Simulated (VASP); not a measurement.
# GeSe2 (I-42d) in VASP: notebook

One crystal, GeSe2, is run at these levels: PBE; tasks: single point, relaxation of cell and atoms.

Program: VASP 6.6.1. These are calculated values, not measurements. Logs are shortened: lines on timing, memory, paths and dates and some standing lists are left out, and cuts for length are marked.

## (1) The structure

The structure is tetragonal, space group I-42d (No. 122). Conventional cell: a = 6.042 Å, b = 6.042 Å, c = 9.703 Å, α = 90.00°, β = 90.00°, γ = 90.00°. Around Ge (site symmetry -4) lie 4 Se at 2.40 Å. Se (site symmetry 2) is surrounded by 2 Ge at 2.40 Å.

The cell comes from a database or a generator and needn't be the stable form of this composition.

## (2) Single point, PBE

INCAR reads:

```
ALGO = Fast
EDIFF = 1E-6
ENCUT = 520
GGA = PE
ISIF = 2
ISMEAR = 0
LASPH = T
LCHARG = F
LREAL = F
LWAVE = F
NBANDS = 35
NELM = 100
PREC = Accurate
SIGMA = 0.02
```

KPOINTS reads:

```
k-points
0
Gamma
  6 6 6
```

POSCAR reads:

```
GeSe2
1.0
   -3.0212123641      3.0212123641      4.8514232663
    3.0212123641     -3.0212123641      4.8514232663
    3.0212123641      3.0212123641     -4.8514232663
Ge Se
2 4
Direct
    0.7500000000      0.2500000000      0.5000000000
    0.0000000000      0.0000000000      0.0000000000
    0.6400251665      0.6250000000      0.5150251665
    0.3750000000      0.8900251665      0.0150251665
    0.8750000000      0.3599748335      0.9849748335
    0.1099748335      0.1250000000      0.4849748335
```

Potentials or basis: VASP PAW PBE potentials, release 64 (Ge_d, Se).

Command:

```sh
$ cat potpaw_PBE.64/Ge_d/POTCAR potpaw_PBE.64/Se/POTCAR > POTCAR
$ mpirun -np 1 vasp_std > vasp.out
```

OUTCAR:

```text
EDIFF = 1E-6
   ENCUT = 520
   GGA = PE
   ISIF = 2
   ISMEAR = 0
   LASPH = T
   LREAL = F
   NELM = 100
   PREC = Accurate

 ion  position               nearest neighbor table
   1  0.750  0.250  0.500-   3 2.40   4 2.40   5 2.40   6 2.40
   2  0.000  0.000  0.000-   3 2.40   4 2.40   5 2.40   6 2.40
   3  0.640  0.625  0.515-   1 2.40   2 2.40
   4  0.375  0.890  0.015-   1 2.40   2 2.40
   5  0.875  0.360  0.985-   1 2.40   2 2.40
   6  0.110  0.125  0.485-   1 2.40   2 2.40

  LATTYP: Found a body centered tetragonal cell.
 ALAT       =     6.0424247282
 C/A-ratio  =     1.6057869099

  Lattice vectors:

 A1 = (  -3.0212123641,   3.0212123641,   4.8514232663)
 A2 = (   3.0212123641,  -3.0212123641,   4.8514232663)
 A3 = (   3.0212123641,   3.0212123641,  -4.8514232663)

Analysis of symmetry for initial positions (statically):
=====================================================================
 Subroutine PRICEL returns:
 Original cell was already a primitive cell.

 Routine SETGRP: Setting up the symmetry group for a
 body centered tetragonal supercell.

 Subroutine GETGRP returns: Found  8 space group operations
 (whereof  4 operations were pure point group operations)
 out of a pool of 16 trial point group operations.

The static configuration has the point symmetry S_4 .
 The point group associated with its full space group is D_2d.

Analysis of symmetry for dynamics (positions and initial velocities):
=====================================================================
 Subroutine PRICEL returns:
 Original cell was already a primitive cell.

 Routine SETGRP: Setting up the symmetry group for a
 body centered tetragonal supercell.

 Subroutine GETGRP returns: Found  8 space group operations
 (whereof  4 operations were pure point group operations)
 out of a pool of 16 trial point group operations.

The dynamic configuration has the point symmetry S_4 .
 The point group associated with its full space group is D_2d.

 Subroutine INISYM returns: Found  8 space group operations
 (whereof  4 operations are pure point group operations),
 and found     1 'primitive' translations

----------------------------------------------------------------------------------------

                                     Primitive cell

  volume of cell :     177.1298

[... 97 lines left out ...]
   LREAL  =      F    real-space projection
   EDIFFG = 0.1E-04   stopping-criterion for IOM
   NSW    =      0    number of steps for IOM
   IBRION =     -1    ionic relax: 0-MD 1-quasi-New 2-CG
   NFREE  =      0    steps in history (QN), initial steepest desc. (CG)
   ISIF   =      2    stress and relaxation
   ISYM   =      2    0-nonsym 1-usesym 2-fastsym
   POTIM  = 0.5000    time-step for ionic-motion
   TEBEG  =    0.0;   TEEND  =   0.0 temperature during run
   PSTRESS=    0.0 pullay stress
   NELECT =      52.0000    total number of electrons
   NUPDOWN=      -1.0000    fix difference up-down
   EMIN   =  10.00;   EMAX   =-10.00  energy-range for DOS
   EFERMI =   0.00;   METHOD = LEGACY
   ISMEAR =     0;   SIGMA  =   0.02  broadening in eV -4-tet -1-fermi 0-gaus
   EFERMI_NEDOS =   21; number of points for ismear=-14 and -15
   IALGO  =     68    algorithm
   IMIX   =      4    mixing-type and parameters
     AMIX     =   0.40;   BMIX     =  1.00
     AMIX_MAG =   1.60;   BMIX_MAG =  1.00
  volume/ion in A,a.u.               =      29.52       199.22
  Fermi-wavevector in a.u.,A,eV,Ry     =   1.088041  2.056100 16.107038  1.183834
  Thomas-Fermi vector in A             =   2.224214
   LORBIT       =      0    0 simple, 1 ext, 2 COOP (PROOUT), +10 PAW based schemes
   GGA     = PE    functional components
   LHFCALC =     F    Hartree Fock is set to
   AEXX    =    0.0000 exact exchange contribution
   IVDW    =     0    specifies the selected vdW correction
   LEPSILON=     F    determine dielectric tensor
   LRPA    =     F    only Hartree local field effects (RPA)
 non-spin polarized calculation
 RMM-DIIS sequential band-by-band and
 Gauss-broadening in eV      SIGMA  =   0.02
  energy-cutoff  :      520.00
  volume of cell :      177.13
 maximum number of plane-waves:      4802
   NGX = 25   NGY = 25   NGZ = 25

 number of electron      51.9999994 magnetization

 Free energy of the ion-electron system (eV)
  ---------------------------------------------------
  ext. energy  EPLUGINS =         0.00000000
  ---------------------------------------------------
  free energy    TOTEN  =       -24.58306108 eV

  energy without entropy =      -24.58306108  energy(sigma->0) =      -24.58306108

 E-fermi :   1.6022     XC(G=0):  -8.4295

 val. band max:        1.4246075832   @ k =   0.0000   0.0000   0.0000
 cond. band min:       3.0574303420   @ k =   0.5000   0.5000   0.5000
 fundamental gap:      1.6328227588
 Fermi energy:         1.6021695054

 k-point     1 :       0.0000    0.0000    0.0000
  band No.  band energies     occupation
      1     -23.2280      2.00000
      2     -23.2212      2.00000
      3     -23.2212      2.00000
      4     -23.2178      2.00000
      5     -23.2101      2.00000
      6     -23.2101      2.00000
[... 901 lines left out ...]
     34       7.7582      0.00000
     35       8.5402      0.00000

 [... further k-points ...]

------------------------ aborting loop because EDIFF is reached ----------------------------------------

  FORCE on cell =-STRESS in cart. coord.  units (eV):
  Direction    XX          YY          ZZ          XY          YZ          ZX
  --------------------------------------------------------------------------------------
  -------------------------------------------------------------------------------------
  Total        0.1142772      0.1142772      0.0071012      0.0000000      0.0000000      0.0000000
  in kB        1.0336622      1.0336622      0.0642318      0.0000000      0.0000000      0.0000000
  external PRESSURE =       0.7105187 kB  Pullay stress =       0.0000000 kB

 VOLUME and BASIS-vectors are now :
 -----------------------------------------------------------------------------
  energy-cutoff  :      520.00
  volume of cell :      177.13
      direct lattice vectors                 reciprocal lattice vectors
    -3.021212364  3.021212364  4.851423266     0.000000000  0.165496476  0.103062539
     3.021212364 -3.021212364  4.851423266     0.165496476  0.000000000  0.103062539
     3.021212364  3.021212364 -4.851423266     0.165496476  0.165496476  0.000000000

 POSITION                                       TOTAL-FORCE (eV/Angst)
 -----------------------------------------------------------------------------------
      0.00000      3.02121      2.42571        -0.000000      0.000000      0.000000
      0.00000      0.00000      0.00000        -0.000000      0.000000      0.000000
      1.51061      1.60139      3.63857        -0.000000     -0.009967      0.000000
      1.60139     -1.51061      6.06428        -0.009967      0.000000      0.000000
      1.41982      4.53182      1.21286         0.009967      0.000000     -0.000000
      1.51061      1.41982     -1.21286        -0.000000      0.009967     -0.000000
 -----------------------------------------------------------------------------------
    total drift:                               -0.000007     -0.000007     -0.000001

  FREE ENERGIE OF THE ION-ELECTRON SYSTEM (eV)
  ---------------------------------------------------
  free  energy   TOTEN  =       -24.5830610810 eV

  energy  without entropy=      -24.5830610810  energy(sigma->0) =      -24.58306108
```

OSZICAR:

```text
N       E                     dE             d eps       ncg     rms          rms(c)
DAV:   1     0.490827769738E+03    0.49083E+03   -0.23572E+04  2673   0.240E+03
DAV:   2     0.597309799186E+02   -0.43110E+03   -0.41183E+03  2188   0.689E+02
DAV:   3    -0.204288038791E+02   -0.80160E+02   -0.78635E+02  2550   0.170E+02
DAV:   4    -0.249162358967E+02   -0.44874E+01   -0.44642E+01  2472   0.485E+01
DAV:   5    -0.250189936174E+02   -0.10276E+00   -0.10268E+00  2556   0.754E+00    0.745E+00
RMM:   6    -0.246252216327E+02    0.39377E+00   -0.53851E-01  2873   0.425E+00    0.462E+00
RMM:   7    -0.245874669898E+02    0.37755E-01   -0.28992E-01  3201   0.218E+00    0.149E+00
RMM:   8    -0.245827071093E+02    0.47599E-02   -0.41800E-02  2955   0.174E+00    0.149E-01
RMM:   9    -0.245827582067E+02   -0.51097E-04   -0.66815E-03  3026   0.661E-01    0.949E-02
RMM:  10    -0.245830096893E+02   -0.25148E-03   -0.16174E-03  3159   0.277E-01    0.393E-02
RMM:  11    -0.245830757364E+02   -0.66047E-04   -0.57144E-04  2981   0.221E-01    0.187E-02
RMM:  12    -0.245830563678E+02    0.19369E-04   -0.12785E-04  3149   0.852E-02    0.601E-03
RMM:  13    -0.245830604060E+02   -0.40382E-05   -0.49111E-05  3215   0.431E-02    0.238E-03
RMM:  14    -0.245830610810E+02   -0.67500E-06   -0.73997E-06  2360   0.160E-02
   1 F= -.24583061E+02 E0= -.24583061E+02  d E =-.306658E-38
```

It took 94 s on 1 thread of Intel Xeon 6975P-C (Granite Rapids), shared host; peak memory 0.4 GiB.

Results:

| Item | Value |
| --- | --- |
| Free energy | -24.5831 eV |
| Pressure | 0.1 GPa |
| Largest force | 0.010 eV/Å |
| Band gap on the k mesh | 1.63 eV, indirect (least direct gap 1.67 eV) |

Forces in eV/Å, atoms in the order of the input:
```
Ge   0.000  0.000  0.000
Ge   0.000  0.000  0.000
Se   0.000 -0.010  0.000
Se  -0.010  0.000  0.000
Se   0.010  0.000  0.000
Se   0.000  0.010  0.000
```

Stress tensor (GPa, compression positive):
```
0.10 0.00 0.00
0.00 0.10 0.00
0.00 0.00 0.01
```

Levels at points of the mesh, in eV from the valence-band top:
```
           k point  band 24  band 25  band 26  band 27  band 28  band 29
(0.00, 0.00, 0.00)    -0.34    -0.34     0.00     1.67     2.49     2.78
(0.50, 0.00, 0.00)    -0.89    -0.54    -0.28     2.19     2.30     3.82
(0.50, 0.50, 0.00)    -0.80    -0.25    -0.25     1.88     1.88     3.84
(0.50, 0.50, 0.50)    -1.77    -0.37    -0.37     1.63     1.63     3.03
```

(Part 1 of 2 ends here.)
